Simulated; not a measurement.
**Settings compared: YbNi₂**

input.yaml:

```yaml
crystal:
  lattice:
    - [0.0, 3.52905979, 3.52905979]
    - [3.52905979, 0.0, 3.52905979]
    - [3.52905979, 3.52905979, 0.0]
  atoms:
    - { symbol: Ni, position: [0.625, 0.625, 0.625] }
    - { symbol: Ni, position: [0.125, 0.625, 0.625] }
    - { symbol: Ni, position: [0.625, 0.625, 0.125] }
    - { symbol: Ni, position: [0.625, 0.125, 0.625] }
    - { symbol: Yb, position: [0.0, 0.0, 0.0] }
    - { symbol: Yb, position: [0.25, 0.25, 0.25] }
  symmetry: { tolerance: 0.0003 }
kpoints:
  mp_grid: { grid: [5, 5, 5], shift: [0, 0, 0] }
magnetization:
  spin_polarized: false
scf:
  occupations: { method: fermi_dirac }
hamiltonian:
  pseudopotentials: { kind: paw }
  xc: r2scan
basis:
  ecutwfc: 500
output:
  forces: true
  stress: true
  eigenvalues: true
  write_density: true
  write_potential: true
  elf: true
  volumetric_format: npy
```

Run with:

```bash
dft run input.yaml --threads 1 --pin off --max-ram 2560MiB --backend cpu --events-out ev --progress --plain --runs-dir out
```

Origin of the cell: a database entry, scaled a little.

The smearing width isn't typed, so it takes its default of 0.1 eV.

Output of this run (shortened):

```
Pseudopotentials: kind: paw
Pseudopotential: Ni, paw, valence charge 18, recommended cutoff 500 eV (meta_gga), Ni.paw
Pseudopotential: Yb, paw, valence charge 24, recommended cutoff 500 eV (meta_gga), Yb.paw
Functional definition: r2SCAN
  exchange = r2scan_x(k0 = k0, k1 = k1, a1 = a1)
  correlation = r2scan_c
Crystal: 6 atoms, lattice volume = 87.904 Å³
Basis set: ecut = 500 eV, 2229 PW (Γ), exchange–correlation on 160×160×160 points (64 copies of the dense FFT grid, shifted against one another)
Bands: 72, of which v1, the nominal top of the filled ones, is band 60 counted from 1 (59 counted from 0)
Symmetry: 48 space group operations
Space group: Fd-3m (ITA 227), of the structure as read, at distance tolerance 1.3e-3 Å
[… 7 lines left out …]
Initial density: superposition of atomic densities (neutral atoms: chi_scale 0, normalization atom), corrected by the library's trained network
Functional: x = r2scan, c = r2scan; τ floored in thin density (d = 2e-4 eV/Å³)
SCF iter   1: F=—  HF=-50994.712410 eV  Δρ=3.75e-2  dr2=9.66e-1  dr2_τ=1.73e-1
SCF iter   2: F=—  HF=-50999.234530 eV  Δρ=3.73e-1  dr2=1.20e2  dr2_τ=1.19e-1  defer=32  recentre
SCF iter   3: F=—  HF=-50994.971354 eV  Δρ=2.93e-2  dr2=5.85e-1  dr2_τ=1.37e-2  defer=6
SCF iter   4: F=—  HF=-50994.923990 eV  Δρ=1.54e-2  dr2=1.70e-1  dr2_τ=2.85e-3  defer=8
SCF iter   5: F=—  HF=-50994.906885 eV  Δρ=1.76e-2  dr2=2.59e-1  dr2_τ=8.18e-4  defer=8
[… 5 lines left out …]
SCF iter  11: F=—  HF=-50994.898706 eV  Δρ=4.58e-4  dr2=1.57e-4  dr2_τ=1.50e-6  defer=20
SCF iter  12: F=—  HF=-50994.898748 eV  Δρ=4.39e-4  dr2=1.76e-4  dr2_τ=1.40e-6  defer=20
SCF iter  13: F=—  HF=-50994.898756 eV  Δρ=1.33e-4  dr2=1.67e-5  dr2_τ=5.93e-8  defer=20
SCF iter  14: F=—  HF=-50994.898754 eV  Δρ=4.00e-5  dr2=1.50e-6  dr2_τ=9.57e-9  defer=20
SCF iter  15: F=-50994.898754 eV  HF=-50994.898754 eV  Δρ=1.12e-5  dr2=7.56e-8  dr2_τ=1.24e-9
SCF 1 converged in 15 iterations: F = -50994.898754 eV  dr2 = 7.56e-8
SCF converged after 15 iterations
Free energy (F): -50994.898754 eV
Harris-Foulkes:  -50994.898754 eV  (|F-HF|=8.04e-8)
Internal energy: -50994.504400 eV  (E = F + TS)
E sigma→0 (E₀):  -50994.701577 eV
Entropy (-TS):   -0.394354 eV (-65.726 meV/atom)
Fermi energy:    17.711230 eV
--- Per-component energies (eV) ---
  E_band       = -911.169815
  E_kinetic    = 1868.205097
  E_local      = -24389.812825  (includes V_loc(G=0)·N_el)
  E_nonlocal   = 3617.865317
  E_hartree    = 10426.030492
  E_xc         = -646.688952
  E_vxc        = -941.390074  (∫ρ·V_xc dr)
  E_paw        = -21289.384913  (= ΣΔE_a)
  E_vpaw       = -1982.407508  (= ΣTr[D̂ρ^β])
  E_aug_tail   = 0.000908  (compensation charges beyond the density's cutoff)
  E_vtau       = 64.358998  (kinetic-family band-sum trace: ∫τ·v_τ [+ j·A + Jᵃ·Aᵃ] dr)
  E_ewald      = -20581.217661
  E_core_change = 0.498138  (= ΣΔE_core)
  E_smearing   = -0.394354  (= −TS)
  Σ components = -50994.898754   (vs F -50994.898754, Δ=0.00e0)
--- Forces (eV/Å), atoms counted from 1 ---
  atom   1  Ni     0.000000    -0.000000    -0.000000
  atom   2  Ni     0.000000    -0.000000     0.000000
  atom   3  Ni     0.000000    -0.000000     0.000000
  atom   4  Ni     0.000000     0.000000    -0.000000
  atom   5  Yb     0.000000    -0.000000     0.000000
  atom   6  Yb     0.000000     0.000000     0.000000
  max |Σ_I F_I| component: 4.63e-18 eV/Å
--- Stress (GPa, compression-positive) ---
       -0.291164       0.000000       0.000000
        0.000000      -0.291164       0.000000
        0.000000       0.000000      -0.291164
  P = ⅓ Tr σ = -0.2912 GPa (-2.912 kbar)
```

The same input was run again with these changes:

1. `scf.n_extra_bands` default → 32
2. `basis.ecutwfc` 500 → "400 eV"
3. `total_charge` default → 10; `scf.max_iter` default → 75

| run | end | SCF iterations | P (GPa) | max force component (eV/Å) | moment (μB) | ΔE(σ→0) (meV/atom) |
| --- | --- | --- | --- | --- | --- | --- |
| base | converged | 15 | -0.29 | 0.000 | – | 0 |
| 1 | converged | 15 | -0.29 | 0.000 | – | 0.00 |
| 2 | converged | 15 | -0.32 | 0.000 | – | 5.04 |
| 3 | converged | 39 | – | 0.000 | – | – |

Energies are compared only where functional, datasets, charge and starting cell are the same.

Not properties of the system: run 3 (a charge that the system can't hold).

Caveats of the base run: f shells without a U or exact exchange are poorly placed; no spin polarisation, so a magnetic state may lie lower; no spin-orbit coupling, though heavy elements are present; the k mesh is coarse if the cell is a metal.

Run 2: the cutoff lies below the datasets' advice.
Run 3: charged cell with a uniform background, whose pressure depends on convention.

The base run ran for 21 s on 1 thread of Arm Neoverse V1, on a shared host, peak memory 0.68 GiB, from the program's own first density.
